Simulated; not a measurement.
**BePd: strain energy, fitted**

BePd, Pm-3m, a = 2.829 Å. The structure is a COD entry; whether it is the stable form wasn't checked. The program: PBE, PAW, 420 eV, Γ-centred 14×14×14 mesh on 2 atoms, Gaussian smearing 0.10 eV; no spin polarisation. Series: biaxial strain in the a-b plane, c and atoms relaxed; x is the strain in per cent. y is the free energy over the unstrained cell, V0 = 11.318 Å³/atom.

| x (%) | y (meV/atom) |
| --- | --- |
| -3.0 | ? |
| -2.0 | 1.92 |
| -1.0 | 0.50 |
| 0.0 | 0.00 |
| 1.0 | 0.86 |
| 2.0 | 5.26 |
| 3.0 | 13.67 |

Problem. Fit y = c2 x² + c3 x³ to the other rows, turn c2 into a modulus, and predict the missing energy.

Solution. Least squares on the rows shown. y = 0.8872 x² + 0.2102 x³. In eV per unit strain² c2 is 8.872; M is the biaxial modulus (E = M V0 ε²): 8.872 × 160.2 / (11.318) = 126 GPa. At x = -3.0 the fit asked for gives 2.31 meV/atom. The run gave 6.71 meV/atom, so the fit is 4.40 meV/atom too low, 32 % of the span of the series, against an rms of 0.14 meV/atom on the fitted rows. The row lies outside the fitted range. With a term in x⁴ added, a fit to the same known rows predicts 2.71 meV/atom, no real gain.

Wall times with 2 atoms in the input, where recorded: PBE single point, 2.7 s; PBE cell relaxation (6 runs), 22 to 28 s each. They ran on one thread (processor not recorded). The times give a sense of scale, and aren't a controlled comparison. The program was a development build.
